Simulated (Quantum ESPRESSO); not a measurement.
Runs of Quantum ESPRESSO 7.5 on MnSe. It takes space group F-43m (No. 216, cubic). Conventional cell: a = 5.820 Å, b = 5.820 Å, c = 5.820 Å, α = 90.00°, β = 90.00°, γ = 90.00°. Around Se (site symmetry -43m) lie 4 Mn at 2.52 Å. Around Mn (site symmetry -43m) lie 4 Se at 2.52 Å. 

```tsv
task	level	potentials or basis	cell	k mesh	cutoff (eV)	SCF threshold	form of the LDA correlation	symmetry	gap on the mesh (eV)	pressure (GPa)	moment (μB)
single point	PBEsol	GBRV 1.5 PBEsol	as given	8 × 8 × 8	612	4e-10 Ry	-	-	none	-0.3	4.88
band structure	LDA	GBRV 1.5 LDA	as given	8 × 8 × 8	612	4e-10 Ry	PZ81	-	none	-3.3	4.78
single point	PBEsol	GBRV 1.5 PBEsol	atoms moved at random, drawn with an rms of 0.05 Å	8 × 8 × 8	612	4e-10 Ry	-	-	none	-0.2	4.88
band structure	PBEsol	GBRV 1.5 PBEsol	as given	8 × 8 × 8	612	4e-10 Ry	-	-	none	-0.3	4.88
band structure	r2SCAN	SG15 PBE 1.2	as given	6 × 6 × 6	952	1e-08 Ry	-	off	(a)	-	5.00
```

Alike in all rows: spin collinear, ferromagnetic start; smearing fermi-dirac 0.05 eV.

Problem. Estimate the missing entries.

Solution. (a) 0.78.

Caveats: a cell with one magnetic atom can't hold antiferromagnetic order, which such compounds often take; semilocal functionals often make such compounds metallic where correlation or magnetic order opens a gap, which also shifts bond lengths (some runs); some levels on the path didn't converge (some runs); the potentials were made for another functional, which shifts forces and pressure (some runs).

A k mesh can miss the band edges, and the runs leave out spin-orbit coupling on Se.

A gap of «none» marks a metal or a gap under the smearing width.

Wall time of the runs with 2 atoms in the input: PBEsol band structure, 3.3 min; LDA band structure, 3.5 min; PBEsol single point (2 runs), 72 s to 6.3 min each; r2SCAN band structure, 33 min. They ran on 2 MPI ranks of Intel Xeon at 2.5 GHz (Skylake/Cascade Lake). Each time covers all that its run computed. The hosts were shared, so the times are rough.
